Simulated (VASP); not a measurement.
Input of a VASP 6.6.1 run:

INCAR

```
PREC     = Accurate       # precision mode
ENCUT    = 600            # plane-wave cutoff, eV
EDIFF    = 1E-6           # SCF threshold, eV
ISMEAR   = 1              # smearing method
SIGMA    = 0.1            # smearing width, eV
LREAL    = False          # projectors in reciprocal space
LASPH    = True           # aspherical terms in the spheres
NELM     = 80             # most SCF steps
ALGO     = Normal         # electronic algorithm
ISIF     = 3              # what is computed and relaxed
LWAVE    = False          # write WAVECAR
LCHARG   = False          # write CHGCAR
GGA      = PE             # functional
IVDW     = 12             # dispersion correction
IBRION   = 2              # ionic algorithm
NSW      = 90             # ionic steps
EDIFFG   = -0.01          # ionic threshold
KPAR     = 4
```

Contents of KPOINTS:

```
regular mesh
0
Gamma
  12 12 7
```

POSCAR

```
Te2Pd
1.0
    4.0365000000      0.0000000000      0.0000000000
   -2.0182500000      3.4957115424      0.0000000000
    0.0000000000      0.0000000000      5.1262000000
Te Pd
2 1
Direct
    0.3333333333      0.6666666667      0.2500000000
    0.6666666667      0.3333333333      0.7500000000
    0.0000000000      0.0000000000      0.0000000000
```

Potentials or basis: VASP PAW PBE potentials, release 64 (Te, Pd).

Run with:

```bash
$ cat potpaw_PBE.64/Te/POTCAR potpaw_PBE.64/Pd/POTCAR > POTCAR
$ mpirun -np 4 vasp_std > vasp.out
```

(1) Predict the space group after relaxing (to 0.05 Å).

(2) Predict the band gap on the k mesh.

(3) What does it give for the relaxed cell?

(4) Predict the dispersion energy per atom.

Results:

(1) P-3m1 (No. 164).

(2) none (metal or under the smearing width).

(3) a = 4.046 Å, b = 4.046 Å, c = 5.032 Å, α = 90.00°, β = 90.00°, γ = 120.00°.

(4) -0.546 eV.

Time and hardware: the PBE+D3(BJ) cell relaxation behind this (3 atoms in its input) took 3.8 min of wall time on 4 MPI ranks of Intel Xeon Platinum 8488C (Sapphire Rapids). The host was shared with other jobs, which can slow a run.
